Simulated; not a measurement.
## Polymorphs of ScCd

Level of theory: DFT PBE, scalar-relativistic, plane waves, PAW. Settings: cutoff 420 eV, Γ-centred meshes no coarser than 0.19 Å⁻¹ for metals and 0.3 Å⁻¹ for insulators (2π included), Gaussian smearing.

These are static lattice energies at zero pressure. The comparison covers the computed candidates alone. For metals, differences of a few meV/atom aren't resolved. No run is spin-polarised.

| # | started from | space group | atoms | V (Å³/atom) | ΔE (meV/atom) | gap on mesh (eV) |
| --- | --- | --- | --- | --- | --- | --- |
| 1 | database cell | Pm-3m (No. 221) | 2 | 22.2 | 0 | 0.00 |
| 2 | zinc blende type | F-43m (No. 216) | 2 | 34.5 | 1113 | 0.00 |

The lowest structure: Space group Pm-3m (No. 221), cubic, a = 3.543 Å. Sc is coordinated by 8 Cd at 3.07 Å and 6 Sc at 3.54 Å; Cd is coordinated by 8 Sc at 3.07 Å and 6 Cd at 3.54 Å. Its energy against the elements is -0.29 eV/atom. Formation energies are uncorrected and refer to the lowest elemental structures computed at the same level.

Space group Pm-3m (No. 221). a = 3.543 Å, b = 3.543 Å, c = 3.543 Å, α = 90.00°, β = 90.00°, γ = 90.00°
```
atom  site  symmetry       x       y       z
  Sc    1b      m-3m  0.5000  0.5000  0.5000
  Cd    1a      m-3m  0.0000  0.0000  0.0000
```

The second: Space group F-43m (No. 216), cubic, a = 6.513 Å. Sc is coordinated by 4 Cd at 2.82 Å; Cd has 4 Sc at 2.82 Å.

Cost: 7 of the runs behind this (inputs of 2 atoms) took 3.8 to 40 s of wall time each (median 12 s), on 1 to 4 threads of various AMD EPYC and Arm Neoverse processors (where recorded). Launch command of the longest: `dft run input.yaml --threads 1 --pin off --max-ram 2560MiB --backend cpu --events-out ev --progress --plain --runs-dir out`. Some hosts were shared, so the times are rough. The program was a development build.
